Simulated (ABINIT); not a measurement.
# ZnSnO3 (R3c) in ABINIT: a series of runs

One crystal, ZnSnO3, is run at these levels: r2SCAN, PBE, LDA; tasks: band structure.

Program: ABINIT 10.8.3 (patched build). These are calculated values, not measurements. Logs are shortened: lines on timing, memory, paths and dates and some standing lists are left out, and cuts for length are marked. The log counts tension as positive stress, the text compression.

### Step 1. Starting point

The structure is trigonal, space group R3c (No. 161). Conventional cell: a = 5.351 Å, b = 5.351 Å, c = 14.224 Å, α = 90.00°, β = 90.00°, γ = 120.00°. Sn (site symmetry 3) has 6 O at 2.07 to 2.13 Å as nearest neighbours. Zn (site symmetry 3) has 3 O at 2.03 Å as nearest neighbours. O (site symmetry 1) has 1 Zn at 2.03 Å and 2 Sn at 2.07 to 2.13 Å as nearest neighbours.

The cell comes from a database or a generator and needn't be the stable form of this composition.

### Step 2. Band structure, r2SCAN

File run.abi:

```
# Datasets: ground state, then fixed potential
ndtset 2

# Pseudopotentials
pp_dirpath "./"
pseudos "Sn.GGA_PBE-JTH.xml, Zn.GGA_PBE-JTH.xml, O.GGA_PBE-JTH.xml"

# Structure
acell 5.6591218973 5.6591218973 5.6591218973 Angstrom
rprim
     0.4727668155     0.2729520482     0.8378476696
    -0.4727668155     0.2729520482     0.8378476696
     0.0000000000    -0.5459040964     0.8378476696
ntypat 3
znucl 50 30 8
natom 10
typat 1 1 2 2 3 3 3 3 3 3
xred
     0.5018440000     0.5018440000     0.5018440000
     0.0018440000     0.0018440000     0.0018440000
     0.7840720000     0.7840720000     0.7840720000
     0.2840720000     0.2840720000     0.2840720000
     0.3927690000     0.1071060000     0.7128080000
     0.7128080000     0.3927690000     0.1071060000
     0.1071060000     0.7128080000     0.3927690000
     0.2128080000     0.6071060000     0.8927690000
     0.6071060000     0.8927690000     0.2128080000
     0.8927690000     0.2128080000     0.6071060000

# Plane-wave basis
ecut 28.0
pawecutdg 50.0

# Exchange and correlation
ixc -497498
usekden 1
pawxcdev 0

# Bands and occupations
occopt 3
tsmear 0.00183747

# SCF cycle
nstep 100

# Output
iomode 3
prtwf 0
prteig 0
prtebands 0
prtden1 1
prtkden1 1
prtvha1 1
prtvclmb1 1
prtpot1 1

# Dataset 1
kptopt1 1
ngkpt1 4 4 4
nshiftk1 1
shiftk1 0.0 0.0 0.0
nband1 53
tolvrs1 1.0e-7

# Dataset 2: bands along G-L-B1
iscf2 -2
getden2 1
getkden2 1
nband2 59
nbdbuf2 4
tolwfr2 1.0e-11
kptopt2 -2
ndivsm2 5
prteig2 1
prtvol2 -3
kptbounds2
     0.0000000000     0.0000000000     0.0000000000
     0.5000000000     0.0000000000     0.0000000000
     0.5000000000     0.2374207199    -0.2374207199
```

Potentials or basis: JTH PAW PBE v2.0.

Run with:

```console
$ mpirun --bind-to none -np 4 abinit run.abi > log 2>&1
```

run.abo:

```text
.Version 10.8.3 of ABINIT
 DATASET    1 : space group R3 c (#161); Bravais hR (rhombohedral)
================================================================================
 Values of the parameters that define the memory need for DATASET  1.
     intxc =       0    ionmov =       0      iscf =      17    lmnmax =      18
     lnmax =       6     mgfft =      54  mpssoang =       3    mqgrid =    3001
     natom =      10  nloc_mem =       2    nspden =       1   nspinor =       1
    nsppol =       1      nsym =       6    n1xccc =       1    ntypat =       3
    occopt =       3   xclevel =       2
       mpw =        5623          nfft =      157464          nkpt =          13
Pmy_natom=         3
 PAW method is used; the additional fine FFT grid is defined by:
   mgfftf=        72    nfftf =    373248
================================================================================
================================================================================

 DATASET    2 : space group R3 c (#161); Bravais hR (rhombohedral)
================================================================================
 Values of the parameters that define the memory need for DATASET  2.
     intxc =       0    ionmov =       0      iscf =      -2    lmnmax =      18
     lnmax =       6     mgfft =      54  mpssoang =       3    mqgrid =    3001
     natom =      10  nloc_mem =       2    nspden =       1   nspinor =       1
    nsppol =       1      nsym =       6    n1xccc =       1    ntypat =       3
    occopt =       3   xclevel =       2
       mpw =        5624          nfft =      157464          nkpt =          12
Pmy_natom=         3
 PAW method is used; the additional fine FFT grid is defined by:
   mgfftf=        72    nfftf =    373248
================================================================================
================================================================================

--------------------------------------------------------------------------------
------------- Echo of variables that govern the present computation ------------
--------------------------------------------------------------------------------
 -outvars: echo values of preprocessed input variables --------
            acell      1.0694190499E+01  1.0694190499E+01  1.0694190499E+01 Bohr
              amu      1.18710000E+02  6.53900000E+01  1.59994000E+01
             ecut      2.80000000E+01 Hartree
           getden1          0
           getden2          1
          getkden1          0
          getkden2          1
             iscf1         17
             iscf2         -2
              ixc     -497498
           jdtset        1    2
           kptopt1          1
           kptopt2         -2
         kptrlatt        4    0    0      0    4    0      0    0    4
          kptrlen1     4.04468671E+01
          kptrlen2     3.00000000E+01
            natom          10
            nband1         53
            nband2         59
           nbdbuf1          0
           nbdbuf2          4
           ndtset           2
           ndivsm1          0
           ndivsm2          5
            ngfft          54      54      54
          ngfftdg          72      72      72
             nkpt1         13
             nkpt2         12
            nstep         100
             nsym           6
           ntypat           3
           occopt           3
        pawecutdg      5.00000000E+01 Hartree
         pawxcdev           0
        prtebands           0
           prteig1          0
           prteig2          1
          prtkden           1
           prtpot1          1
           prtpot2          0
         prtvclmb1          1
         prtvclmb2          0
           prtvha1          1
           prtvha2          0
           prtvol1          0
[... 678 lines left out ...]
- [  2.1281E-01,   6.0711E-01,   8.9277E-01,  O]
- [  6.0711E-01,   8.9277E-01,   2.1281E-01,  O]
- [  8.9277E-01,   2.1281E-01,   6.0711E-01,  O]
cartesian_forces: null
force_length_stats: {min: null, max: null, mean: null, }
...

 Integrated electronic density in atomic spheres:
 ------------------------------------------------
 Atom  Sphere_radius  Integrated_density
    1        2.51086         11.98763752
    2        2.51086         11.98763752
    3        2.30770         10.69742495
    4        2.30770         10.69742495
    5        1.41465          4.56442492
    6        1.41465          4.56442492
    7        1.41465          4.56442492
    8        1.41465          4.56442492
    9        1.41465          4.56442492
   10        1.41465          4.56442492

================================================================================

 ----iterations are completed or convergence reached----

 Mean square residual over all n,k,spin=   62.411E-13; max=  99.289E-13
 reduced coordinates (array xred) for   10 atoms
       0.501844000000      0.501844000000      0.501844000000
       0.001844000000      0.001844000000      0.001844000000
       0.784072000000      0.784072000000      0.784072000000
       0.284072000000      0.284072000000      0.284072000000
       0.392769000000      0.107106000000      0.712808000000
       0.712808000000      0.392769000000      0.107106000000
       0.107106000000      0.712808000000      0.392769000000
       0.212808000000      0.607106000000      0.892769000000
       0.607106000000      0.892769000000      0.212808000000
       0.892769000000      0.212808000000      0.607106000000

 cartesian coordinates (angstrom) at end:
    1     -0.00000000000000    -0.00000000000000     7.13845301939469
    2      0.00000000000000    -0.00000000000000     0.02622987894199
    3     -0.00000000000000    -0.00000000000000    11.15299004436206
    4      0.00000000000000     0.00000000000000     4.04076690390936
    5      0.76427565586530    -1.42996334407984     5.74991472975574
    6      0.85624675448859     1.37686380553062     5.74991472975574
    7     -1.62052241035388     0.05309953854921     5.74991472975574
    8     -1.05492262755896    -1.49156937433229     8.12065577657330
    9     -0.76427565586529     1.65937448168317     8.12065577657330
   10      1.81919828342425    -0.16780510735088     8.12065577657330
 length scales= 10.694190499025 10.694190499025 10.694190499025 bohr
              =  5.659121897300  5.659121897300  5.659121897300 angstroms
 Eigenvalues (hartree) for nkpt=  12  k points:
 kpt#   1, nband= 59, wtk=  1.00000, kpt=  0.0000  0.0000  0.0000 (reduced coord)
  -0.59351   -0.59351   -0.56900   -0.56900   -0.56610   -0.56458   -0.56458   -0.56312
  -0.56217   -0.56217   -0.51940   -0.46224   -0.46184   -0.46184   -0.41174   -0.41174
  -0.10708   -0.01335   -0.01335    0.01017    0.01017    0.01455    0.01537    0.03192
   0.03192    0.03363    0.03363    0.03588    0.04351    0.04545    0.04545    0.06857
   0.07702    0.08386    0.08386    0.14651    0.14651    0.15941    0.15941    0.16774
   0.16774    0.16795    0.18742    0.18742    0.24677    0.41604    0.43260    0.48388
   0.51880    0.51880    0.53472    0.56560    0.60800    0.61017    0.61017    0.62465
   0.62465    0.66904    0.68223
 kpt#   2, nband= 59, wtk=  1.00000, kpt=  0.0833  0.0000  0.0000 (reduced coord)
  -0.59321   -0.59320   -0.56975   -0.56960   -0.56585   -0.56454   -0.56450   -0.56315
  -0.56223   -0.56222   -0.51849   -0.46298   -0.46112   -0.46103   -0.41279   -0.41253
  -0.10578   -0.01630   -0.01244    0.01038    0.01068    0.01382    0.01517    0.02826
   0.02903    0.03328    0.03542    0.03563    0.04332    0.04881    0.04927    0.07217
   0.07439    0.08684    0.08960    0.14058    0.14529    0.15396    0.15834    0.16430
   0.16782    0.17086    0.18570    0.18705    0.25571    0.41868    0.43090    0.47914
   0.51387    0.52196    0.54114    0.56217    0.60596    0.60782    0.61200    0.62649
[... 77 lines left out ...]
   0.03303    0.03303    0.03687    0.03687    0.05398    0.05398    0.06553    0.06553
   0.08491    0.08491    0.11490    0.11490    0.13464    0.13464    0.14940    0.14940
   0.16622    0.16622    0.17976    0.17976    0.38031    0.38031    0.44488    0.44488
   0.49624    0.49624    0.55692    0.55692    0.59804    0.59804    0.61740    0.61740
   0.66614    0.66619    0.68991
 kpt#  12, nband= 59, wtk=  1.00000, kpt=  0.5000  0.2374 -0.2374 (reduced coord)
  -0.58948   -0.58948   -0.57662   -0.57662   -0.56470   -0.56470   -0.56349   -0.56349
  -0.56293   -0.56293   -0.47482   -0.47482   -0.46858   -0.46858   -0.42422   -0.42422
  -0.05238   -0.05238   -0.00325   -0.00325    0.01155    0.01155    0.02188    0.02188
   0.03278    0.03278    0.03805    0.03805    0.05295    0.05295    0.06268    0.06268
   0.08672    0.08672    0.11577    0.11577    0.13257    0.13257    0.14901    0.14901
   0.16478    0.16478    0.17849    0.17849    0.38536    0.38536    0.44767    0.44767
   0.49370    0.49370    0.55365    0.55365    0.60080    0.60080    0.62354    0.62354
   0.66313    0.66318    0.68286

== END DATASET(S) ==============================================================
================================================================================

 -outvars: echo values of variables after computation  --------
            acell      1.0694190499E+01  1.0694190499E+01  1.0694190499E+01 Bohr
           etotal1    -3.1099167044E+02
            fcart1    -1.3619032102E-20  2.6245983925E-19 -1.9338666360E-03
                      -1.3619032102E-20 -1.3373126787E-19 -1.9338666360E-03
                       2.9960051169E-20 -4.8568129757E-20 -1.5608715185E-04
                       5.7065105482E-20 -7.5673184069E-20 -1.5608715185E-04
                      -1.7439811426E-03 -1.2133461813E-03  6.9665126260E-04
                       1.9227791879E-03 -9.0365888256E-04  6.9665126260E-04
                      -1.7879804528E-04  2.1170050638E-03  6.9665126260E-04
                       1.7879804528E-04  2.1170050638E-03  6.9665126260E-04
                       1.7439811426E-03 -1.2133461813E-03  6.9665126260E-04
                      -1.9227791879E-03 -9.0365888256E-04  6.9665126260E-04
            rprim      4.7276681550E-01  2.7295204820E-01  8.3784766960E-01
                      -4.7276681550E-01  2.7295204820E-01  8.3784766960E-01
                       0.0000000000E+00 -5.4590409640E-01  8.3784766960E-01
           strten1     3.2192542357E-04  3.2192542286E-04  2.7978596797E-04
                       0.0000000000E+00  0.0000000000E+00  0.0000000000E+00
           xangst     -3.5914123499E-16 -2.8202960031E-16  7.1384530194E+00
                       9.9005919198E-20 -1.0830608040E-18  2.6229878942E-02
                      -5.6235416486E-17 -1.9284081706E-16  1.1152990044E+01
                       5.7967624341E-18  2.1365377149E-16  4.0407669039E+00
                       7.6427565587E-01 -1.4299633441E+00  5.7499147298E+00
                       8.5624675449E-01  1.3768638055E+00  5.7499147298E+00
                      -1.6205224104E+00  5.3099538549E-02  5.7499147298E+00
                      -1.0549226276E+00 -1.4915693743E+00  8.1206557766E+00
                      -7.6427565587E-01  1.6593744817E+00  8.1206557766E+00
                       1.8191982834E+00 -1.6780510735E-01  8.1206557766E+00
             xred      5.0184400000E-01  5.0184400000E-01  5.0184400000E-01
                       1.8440000000E-03  1.8440000000E-03  1.8440000000E-03
                       7.8407200000E-01  7.8407200000E-01  7.8407200000E-01
                       2.8407200000E-01  2.8407200000E-01  2.8407200000E-01
                       3.9276900000E-01  1.0710600000E-01  7.1280800000E-01
                       7.1280800000E-01  3.9276900000E-01  1.0710600000E-01
                       1.0710600000E-01  7.1280800000E-01  3.9276900000E-01
                       2.1280800000E-01  6.0710600000E-01  8.9276900000E-01
                       6.0710600000E-01  8.9276900000E-01  2.1280800000E-01
                       8.9276900000E-01  2.1280800000E-01  6.0710600000E-01
 Calculation completed.
```

Wall time 15 min (4 MPI ranks of Arm Neoverse V2, shared host); peak memory 1.3 GiB.

What came out:

* Free energy: -8462.5145 eV
* Pressure: -9.1 GPa
* Largest force: 0.115 eV/Å
* Band gap on the k mesh: 1.61 eV, direct
* Band gap along the path: 1.62 eV, direct

Forces in eV/Å, atoms in the order of the input:
```
Sn   0.000  0.000 -0.099
Sn   0.000  0.000 -0.099
Zn   0.000  0.000 -0.008
Zn   0.000  0.000 -0.008
O   -0.090 -0.062  0.036
O    0.099 -0.046  0.036
O   -0.009  0.109  0.036
O    0.009  0.109  0.036
O    0.090 -0.062  0.036
O   -0.099 -0.046  0.036
```

Levels at the corners of the path, in eV from the valence-band top:
| point | band 42 | band 43 | band 44 | band 45 | band 46 | band 47 |
| --- | --- | --- | --- | --- | --- | --- |
| Γ | -0.53 | 0.00 | 0.00 | 1.62 | 6.22 | 6.67 |
| L | -0.71 | -0.24 | -0.24 | 4.90 | 4.90 | 6.85 |
| B1 | -0.62 | -0.24 | -0.24 | 5.39 | 5.39 | 7.08 |

Caveat: totals of a meta-GGA on PAW files have another zero than those of a GGA; the PAW data sets were made with another functional, which shifts forces and pressure a little; spin-orbit coupling is left out, which moves the levels of the heavy elements; the atomic spheres overlap.

### Step 3. Band structure, PBE

run.abi: that of step 2 with these lines changed.

```diff
@@ -30,9 +30,8 @@
 # Plane-wave basis
-ecut 28.0
-pawecutdg 50.0
+ecut 23.0
+pawecutdg 45.0
+pawxcdev 0
 
 # Exchange and correlation
-ixc -497498
-usekden 1
-pawxcdev 0
+ixc 11
 
@@ -40,3 +39,3 @@
 occopt 3
-tsmear 0.00183747
+tsmear 0.05 eV
 
@@ -51,6 +50,2 @@
 prtden1 1
-prtkden1 1
-prtvha1 1
-prtvclmb1 1
-prtpot1 1
 
@@ -58,3 +53,3 @@
 kptopt1 1
-ngkpt1 4 4 4
+ngkpt1 6 6 6
 nshiftk1 1
@@ -62,3 +57,3 @@
 nband1 53
-tolvrs1 1.0e-7
+tolvrs1 1.0e-9
 
@@ -67,3 +62,2 @@
 getden2 1
-getkden2 1
 nband2 59
@@ -72,5 +66,4 @@
 kptopt2 -2
-ndivsm2 5
+ndivsm2 8
 prteig2 1
-prtvol2 -3
 kptbounds2
```

Potentials or basis: JTH PAW PBE v2.0.

Run with:

```console
$ abinit run.abi > log 2>&1
```

It took 39 min on 1 thread of Arm Neoverse V2, shared host; peak memory 0.37 GiB.

Results (log left out):

```
Free energy             : -9933.1939 eV
Pressure                : -1.5 GPa
Largest force           : 0.049 eV/Å
Band gap on the k mesh  : 1.05 eV, direct
Band gap along the path : 1.05 eV, direct
```

Forces on the atoms (eV/Å):
```
Sn   0.000  0.000  0.003
Sn   0.000  0.000  0.003
Zn   0.000  0.000 -0.049
Zn   0.000  0.000 -0.049
O    0.021 -0.017  0.015
O    0.004  0.026  0.015
O   -0.025 -0.010  0.015
O    0.025 -0.010  0.015
O   -0.021 -0.017  0.015
O   -0.004  0.026  0.015
```

Stress tensor (GPa, compression positive):
```
-1.63  0.00  0.00
 0.00 -1.63  0.00
 0.00  0.00 -1.16
```

Levels at the corners of the path, in eV from the valence-band top:
| point | band 40 | band 41 | band 42 | band 43 | band 44 | band 45 | band 46 | band 47 | band 48 | band 49 |
| --- | --- | --- | --- | --- | --- | --- | --- | --- | --- | --- |
| Γ | -0.52 | -0.50 | -0.50 | 0.00 | 0.00 | 1.05 | 5.54 | 5.95 | 7.34 | 8.19 |
| L | -1.10 | -0.71 | -0.71 | -0.22 | -0.22 | 4.27 | 4.27 | 6.16 | 6.16 | 8.42 |
| B1 | -1.03 | -0.61 | -0.61 | -0.23 | -0.23 | 4.73 | 4.73 | 6.39 | 6.39 | 7.60 |

Caveat: spin-orbit coupling is left out, which moves the levels of the heavy elements; the atomic spheres overlap.

### Step 4. Band structure, LDA

run.abi: that of step 3 with these lines changed.

```diff
@@ -5,3 +5,3 @@
 pp_dirpath "./"
-pseudos "Sn.GGA_PBE-JTH.xml, Zn.GGA_PBE-JTH.xml, O.GGA_PBE-JTH.xml"
+pseudos "Sn.LDA_PW-JTH.xml, Zn.LDA_PW-JTH.xml, O.LDA_PW-JTH.xml"
 
@@ -32,6 +32,5 @@
 pawecutdg 45.0
-pawxcdev 0
 
 # Exchange and correlation
-ixc 11
+ixc 7
```

Potentials or basis: JTH PAW LDA v2.0.

Run with:

```console
$ abinit run.abi > log 2>&1
```

Run time: 27 min. Hardware: 1 thread of Arm Neoverse V2, shared host; peak memory 0.31 GiB.

The run converged. Its results:

```
Free energy             : -9953.2387 eV
Pressure                : -13.1 GPa
Largest force           : 0.103 eV/Å
Band gap on the k mesh  : 0.97 eV, direct
Band gap along the path : 0.97 eV, direct
```

Forces in eV/Å, atoms in the order of the input:
```
Sn   0.000  0.000 -0.103
Sn   0.000  0.000 -0.103
Zn   0.000  0.000 -0.048
Zn   0.000  0.000 -0.048
O    0.072  0.030  0.050
O   -0.062  0.047  0.050
O   -0.010 -0.077  0.050
O    0.010 -0.077  0.050
O   -0.072  0.030  0.050
O    0.062  0.047  0.050
```

Stress tensor (GPa, compression positive):
```
-13.76   0.00   0.00
  0.00 -13.76   0.00
  0.00   0.00 -11.88
```

Levels at the corners of the path, in eV from the valence-band top:
```csv
point,band 41,band 42,band 43,band 44,band 45,band 46,band 47,band 48
Γ,-0.49,-0.49,0.00,0.00,0.97,5.36,5.74,7.15
L,-0.72,-0.72,-0.22,-0.22,4.13,4.13,5.99,5.99
B1,-0.61,-0.61,-0.23,-0.23,4.59,4.59,6.24,6.24
```

Caveat: spin-orbit coupling is left out, which moves the levels of the heavy elements; the atomic spheres overlap.

### Step 5. Overview

| level | potentials or basis | k mesh | cutoff (eV) | fine-grid cutoff | gap on the mesh (eV) | pressure (GPa) | largest force (eV/Å) |
| --- | --- | --- | --- | --- | --- | --- | --- |
| r2SCAN | JTH PAW PBE v2.0 | 4 × 4 × 4 | 762 | 1360.57 eV | 1.61 | -9.1 | 0.11 |
| PBE | JTH PAW PBE v2.0 | 6 × 6 × 6 | 626 | 1224.51 eV | 1.05 | -1.5 | 0.05 |
| LDA | JTH PAW LDA v2.0 | 6 × 6 × 6 | 626 | 1224.51 eV | 0.97 | -13.1 | 0.10 |

Alike in all rows: task band structure; no spin polarisation; cell as given; smearing fermi-dirac 0.05 eV.

Caveats: spin-orbit coupling is left out, which moves the levels of the heavy elements; the atomic spheres overlap; totals of a meta-GGA on PAW files have another zero than those of a GGA (some runs); the PAW data sets were made with another functional, which shifts forces and pressure a little (some runs).

Total energies depend on the potentials used, so only differences within one code and one set of settings carry meaning.
